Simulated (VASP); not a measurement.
# AlPt3 (Pm-3m) in VASP: single point with PBE

Aim: the single point of AlPt3 with PBE.

All numbers are computed with VASP 6.6.1; they aren't measurements. Logs are shortened: lines on timing, memory, paths and dates and some standing lists are left out, and cuts for length are marked.

**1. The structure**

The structure is cubic, space group Pm-3m (No. 221). The conventional cell has a = 3.890 Å, b = 3.890 Å, c = 3.890 Å, α = 90.00°, β = 90.00°, γ = 90.00°. Around Al (site symmetry m-3m) lie 12 Pt at 2.75 Å. Pt (site symmetry 4/mmm) is surrounded by 4 Al at 2.75 Å and 8 Pt at 2.75 Å.

The cell comes from a database or a generator and needn't be the stable form of this composition.

**2. Single point, PBE**

INCAR reads:

```
PREC = Accurate ; ENCUT = 520
EDIFF = 1E-6 ; ISMEAR = 0
SIGMA = 0.1 ; LREAL = F
LASPH = T ; NELM = 100
ALGO = Normal ; ISIF = 2
LWAVE = F ; LCHARG = F
GGA = PE ; NBANDS = 24
```

KPOINTS reads:

```
regular mesh
0
Gamma
  6 6 6
```

POSCAR reads:

```
AlPt3
1.0
    3.8899317400      0.0000000000      0.0000000000
    0.0000000000      3.8899317400      0.0000000000
    0.0000000000      0.0000000000      3.8899317400
Al Pt
1 3
Direct
    0.0000000000      0.0000000000      0.0000000000
    0.0000000000      0.5000000000      0.5000000000
    0.5000000000      0.5000000000      0.0000000000
    0.5000000000      0.0000000000      0.5000000000
```

Potentials or basis: VASP PAW PBE potentials, release 64 (Al, Pt).

Run with:

```bash
> cat potpaw_PBE.64/Al/POTCAR potpaw_PBE.64/Pt/POTCAR > POTCAR
> mpirun -np 1 vasp_std > vasp.out
```

OUTCAR:

```text
PREC = Accurate
   ENCUT = 520
   EDIFF = 1E-6
   ISMEAR = 0
   LREAL = F
   LASPH = T
   NELM = 100
   ISIF = 2
   GGA = PE

 ion  position               nearest neighbor table
   1  0.000  0.000  0.000-   2 2.75   3 2.75   4 2.75   2 2.75   4 2.75   2 2.75   3 2.75   2 2.75
                             3 2.75   4 2.75   4 2.75   3 2.75
   2  0.000  0.500  0.500-   1 2.75   3 2.75   4 2.75   1 2.75   3 2.75   1 2.75   4 2.75   1 2.75
                             3 2.75   4 2.75   3 2.75   4 2.75
   3  0.500  0.500  0.000-   1 2.75   2 2.75   4 2.75   2 2.75   4 2.75   1 2.75   4 2.75   4 2.75
                             1 2.75   2 2.75   2 2.75   1 2.75
   4  0.500  0.000  0.500-   1 2.75   2 2.75   3 2.75   1 2.75   3 2.75   2 2.75   3 2.75   3 2.75
                             1 2.75   2 2.75   1 2.75   2 2.75

  LATTYP: Found a simple cubic cell.
 ALAT       =     3.8899317400

  Lattice vectors:

 A1 = (   3.8899317400,   0.0000000000,   0.0000000000)
 A2 = (   0.0000000000,   3.8899317400,   0.0000000000)
 A3 = (   0.0000000000,   0.0000000000,   3.8899317400)

Analysis of symmetry for initial positions (statically):
=====================================================================
 Subroutine PRICEL returns:
 Original cell was already a primitive cell.

 Routine SETGRP: Setting up the symmetry group for a
 simple cubic supercell.

 Subroutine GETGRP returns: Found 48 space group operations
 (whereof 48 operations were pure point group operations)
 out of a pool of 48 trial point group operations.

The static configuration has the point symmetry O_h .

Analysis of symmetry for dynamics (positions and initial velocities):
=====================================================================
 Subroutine PRICEL returns:
 Original cell was already a primitive cell.

 Routine SETGRP: Setting up the symmetry group for a
 simple cubic supercell.

 Subroutine GETGRP returns: Found 48 space group operations
 (whereof 48 operations were pure point group operations)
 out of a pool of 48 trial point group operations.

The dynamic configuration has the point symmetry O_h .

 Subroutine INISYM returns: Found 48 space group operations
 (whereof 48 operations are pure point group operations),
 and found     1 'primitive' translations

----------------------------------------------------------------------------------------

                                     Primitive cell

  volume of cell :      58.8608

  direct lattice vectors                    reciprocal lattice vectors
     3.889931740  0.000000000  0.000000000     0.257073920  0.000000000  0.000000000
     0.000000000  3.889931740  0.000000000     0.000000000  0.257073920  0.000000000
     0.000000000  0.000000000  3.889931740     0.000000000  0.000000000  0.257073920

  length of vectors
     3.889931740  3.889931740  3.889931740     0.257073920  0.257073920  0.257073920

  position of ions in fractional coordinates (direct lattice)
     0.000000000  0.000000000  0.000000000
     0.000000000  0.500000000  0.500000000
     0.500000000  0.500000000  0.000000000
     0.500000000  0.000000000  0.500000000

  ion indices of the primitive-cell ions
   primitive index   ion index
                 1           1
                 2           2
                 3           3
                 4           4

----------------------------------------------------------------------------------------

 KPOINTS: regular mesh

Automatic generation of k-mesh.
 Grid dimensions read from file:
 generate k-points for:    6    6    6

 Generating k-lattice:

  Cartesian coordinates                     Fractional coordinates (reciprocal lattice)
     0.042845653  0.000000000  0.000000000     0.166666667  0.000000000  0.000000000
     0.000000000  0.042845653  0.000000000     0.000000000  0.166666667  0.000000000
     0.000000000  0.000000000  0.042845653     0.000000000  0.000000000  0.166666667

  Length of vectors
     0.042845653  0.042845653  0.042845653

  Shift w.r.t. Gamma in fractional coordinates (k-lattice)
     0.000000000  0.000000000  0.000000000

 Subroutine IBZKPT returns following result:
 ===========================================

 Found     20 irreducible k-points:

 Following reciprocal coordinates:
            Coordinates               Weight
  0.000000  0.000000  0.000000      1.000000
  0.166667  0.000000  0.000000      6.000000
  0.333333  0.000000  0.000000      6.000000
  0.500000  0.000000  0.000000      3.000000
  0.166667  0.166667  0.000000     12.000000
  0.333333  0.166667  0.000000     24.000000
[... 12 lines left out ...]
  0.500000  0.500000  0.333333      6.000000
  0.500000  0.500000  0.500000      1.000000
   k-points           NKPTS =     20   k-points in BZ     NKDIM =     20   number of bands    NBANDS=     24
   number of dos      NEDOS =    301   number of ions     NIONS =      4
   total plane-waves  NPLWV =  27000
   dimension x,y,z NGX =    30 NGY =   30 NGZ =   30
   dimension x,y,z NGXF=    60 NGYF=   60 NGZF=   60
   ions per type =               1   3
   NGX,Y,Z   is equivalent  to a cutoff of  12.82, 12.82, 12.82 a.u.
   NGXF,Y,Z  is equivalent  to a cutoff of  25.64, 25.64, 25.64 a.u.
 SYSTEM =  unknown system
   PREC   = accura    normal or accurate (medium, high low for compatibility)
   ISTART =      0    job   : 0-new  1-cont  2-samecut
   ICHARG =      2    charge: 1-file 2-atom 10-const
   ISPIN  =      1    spin polarized calculation?
   LNONCOLLINEAR =      F non collinear calculations
   LSORBIT =      F    spin-orbit coupling
   LASPH  =      T    aspherical Exc in radial PAW
   ENCUT  =  520.0 eV  38.22 Ry    6.18 a.u.   7.23  7.23  7.23*2*pi/ulx,y,z
   NELM   =    100;   NELMIN=  2; NELMDL= -5     # of ELM steps
   EDIFF  = 0.1E-05   stopping-criterion for ELM
   LREAL  =      F    real-space projection
   EDIFFG = 0.1E-04   stopping-criterion for IOM
   NSW    =      0    number of steps for IOM
   IBRION =     -1    ionic relax: 0-MD 1-quasi-New 2-CG
   NFREE  =      0    steps in history (QN), initial steepest desc. (CG)
   ISIF   =      2    stress and relaxation
   ISYM   =      2    0-nonsym 1-usesym 2-fastsym
   POTIM  = 0.5000    time-step for ionic-motion
   TEBEG  =    0.0;   TEEND  =   0.0 temperature during run
   PSTRESS=    0.0 pullay stress
   NELECT =      33.0000    total number of electrons
   NUPDOWN=      -1.0000    fix difference up-down
   EMIN   =  10.00;   EMAX   =-10.00  energy-range for DOS
   EFERMI =   0.00;   METHOD = LEGACY
   ISMEAR =     0;   SIGMA  =   0.10  broadening in eV -4-tet -1-fermi 0-gaus
   EFERMI_NEDOS =   21; number of points for ismear=-14 and -15
   IALGO  =     38    algorithm
   IMIX   =      4    mixing-type and parameters
     AMIX     =   0.40;   BMIX     =  1.00
     AMIX_MAG =   1.60;   BMIX_MAG =  1.00
  volume/ion in A,a.u.               =      14.72        99.30
  Fermi-wavevector in a.u.,A,eV,Ry     =   1.349908  2.550956 24.793237  1.822252
  Thomas-Fermi vector in A             =   2.477456
   LORBIT       =      0    0 simple, 1 ext, 2 COOP (PROOUT), +10 PAW based schemes
   GGA     = PE    functional components
   LHFCALC =     F    Hartree Fock is set to
   AEXX    =    0.0000 exact exchange contribution
   IVDW    =     0    specifies the selected vdW correction
   LEPSILON=     F    determine dielectric tensor
   LRPA    =     F    only Hartree local field effects (RPA)
 non-spin polarized calculation
 Gauss-broadening in eV      SIGMA  =   0.10
  energy-cutoff  :      520.00
  volume of cell :       58.86
 maximum number of plane-waves:      1622
 NGX is ok and might be reduce to    30
   NGX = 15   NGY = 15   NGZ = 15

 number of electron      32.9999997 magnetization

 Free energy of the ion-electron system (eV)
  ---------------------------------------------------
  ext. energy  EPLUGINS =         0.00000000
  ---------------------------------------------------
  free energy    TOTEN  =       -24.75789792 eV

  energy without entropy =      -24.73920816  energy(sigma->0) =      -24.74855304

 E-fermi :  10.9085     XC(G=0): -12.8782

 val. band max:       10.8955478832   @ k =   0.5000   0.1667   0.0000
 cond. band min:      10.9233645122   @ k =   0.3333   0.1667   0.0000
 fundamental gap:      0.0278166289
 Fermi energy:        10.9085392754

 k-point     1 :       0.0000    0.0000    0.0000
  band No.  band energies     occupation
      1       0.2243      2.00000
      2       3.5851      2.00000
      3       4.9612      2.00000
      4       4.9612      2.00000
      5       4.9612      2.00000
      6       4.9620      2.00000
[... 16 lines left out ...]
     23      19.9303      0.00000
     24      19.9303      0.00000

 k-point     2 :       0.1667    0.0000    0.0000
  band No.  band energies     occupation
      1       0.5698      2.00000
      2       3.8115      2.00000
      3       4.8833      2.00000
      4       5.0618      2.00000
      5       5.1295      2.00000
      6       5.1295      2.00000
[... 16 lines left out ...]
     23      20.0259      0.00000
     24      20.0259      0.00000

 k-point     3 :       0.3333    0.0000    0.0000
  band No.  band energies     occupation
      1       1.5498      2.00000
      2       4.0738      2.00000
      3       4.6817      2.00000
      4       5.2982      2.00000
      5       5.5690      2.00000
      6       5.5690      2.00000
[... 16 lines left out ...]
     23      18.7159      0.00000
     24      19.5193      0.00000

 k-point     4 :       0.5000    0.0000    0.0000
  band No.  band energies     occupation
      1       2.8918      2.00000
      2       2.9921      2.00000
      3       4.9679      2.00000
      4       5.4430      2.00000
      5       5.9058      2.00000
      6       5.9058      2.00000
[... 16 lines left out ...]
     23      18.4939      0.00000
     24      18.5812      0.00000

 k-point     5 :       0.1667    0.1667    0.0000
  band No.  band energies     occupation
      1       0.9032      2.00000
      2       4.0292      2.00000
      3       5.0189      2.00000
      4       5.0897      2.00000
      5       5.2253      2.00000
      6       5.3794      2.00000
[... 16 lines left out ...]
     23      19.4373      0.00000
     24      20.5112      0.00000

 k-point     6 :       0.3333    0.1667    0.0000
  band No.  band energies     occupation
      1       1.8484      2.00000
      2       4.3036      2.00000
      3       4.8661      2.00000
      4       5.3245      2.00000
      5       5.5547      2.00000
      6       5.8152      2.00000
[... 16 lines left out ...]
     23      19.2819      0.00000
     24      20.5853      0.00000
[... 271 lines left out ...]
 k-point    17 :       0.3333    0.3333    0.3333
  band No.  band energies     occupation
      1       3.1784      2.00000
      2       3.9121      2.00000
      3       5.0175      2.00000
      4       5.0175      2.00000
      5       6.2394      2.00000
      6       6.7502      2.00000
[... 16 lines left out ...]
     23      19.2304      0.00000
     24      22.2285      0.00000

 k-point    18 :       0.5000    0.3333    0.3333
  band No.  band energies     occupation
      1       3.3050      2.00000
      2       4.1036      2.00000
      3       4.4089      2.00000
      4       5.0030      2.00000
      5       6.5325      2.00000
      6       6.8911      2.00000
[... 16 lines left out ...]
     23      17.8737      0.00000
     24      22.8788      0.00000

 k-point    19 :       0.5000    0.5000    0.3333
  band No.  band energies     occupation
      1       3.1576      2.00000
      2       4.3461      2.00000
      3       4.3461      2.00000
      4       4.5054      2.00000
      5       6.9028      2.00000
      6       6.9028      2.00000
[... 16 lines left out ...]
     23      16.6170      0.00000
     24      23.2562      0.00000

 k-point    20 :       0.5000    0.5000    0.5000
  band No.  band energies     occupation
      1       2.9483      2.00000
      2       4.2679      2.00000
      3       4.2679      2.00000
      4       4.2679      2.00000
      5       7.0038      2.00000
      6       7.0038      2.00000
[... 16 lines left out ...]
     23      15.3951      0.00000
     24      25.3093      0.00000

------------------------ aborting loop because EDIFF is reached ----------------------------------------

  FORCE on cell =-STRESS in cart. coord.  units (eV):
  Direction    XX          YY          ZZ          XY          YZ          ZX
  --------------------------------------------------------------------------------------
  -------------------------------------------------------------------------------------
  Total        1.8705431      1.8705431      1.8705431     -0.0000000      0.0000000     -0.0000000
  in kB       50.9157755     50.9157755     50.9157755     -0.0000000      0.0000000     -0.0000000
  external PRESSURE =      50.9157755 kB  Pullay stress =       0.0000000 kB

 VOLUME and BASIS-vectors are now :
 -----------------------------------------------------------------------------
  energy-cutoff  :      520.00
  volume of cell :       58.86
      direct lattice vectors                 reciprocal lattice vectors
     3.889931740  0.000000000  0.000000000     0.257073920  0.000000000  0.000000000
     0.000000000  3.889931740  0.000000000     0.000000000  0.257073920  0.000000000
     0.000000000  0.000000000  3.889931740     0.000000000  0.000000000  0.257073920

 POSITION                                       TOTAL-FORCE (eV/Angst)
 -----------------------------------------------------------------------------------
      0.00000      0.00000      0.00000         0.000000      0.000000      0.000000
      0.00000      1.94497      1.94497         0.000000      0.000000      0.000000
      1.94497      1.94497      0.00000         0.000000      0.000000      0.000000
      1.94497      0.00000      1.94497         0.000000      0.000000      0.000000
 -----------------------------------------------------------------------------------
    total drift:                                0.000000      0.000000     -0.000000

  FREE ENERGIE OF THE ION-ELECTRON SYSTEM (eV)
  ---------------------------------------------------
  free  energy   TOTEN  =       -24.7578979179 eV

  energy  without entropy=      -24.7392081617  energy(sigma->0) =      -24.74855304
```

Wall time 10 s (1 thread of Intel Xeon 6975P-C (Granite Rapids), shared host); peak memory 0.18 GiB.

Results:

- Free energy: -24.7579 eV
- Pressure: 5.1 GPa
- Band gap on the k mesh: none (metal or under the smearing width)
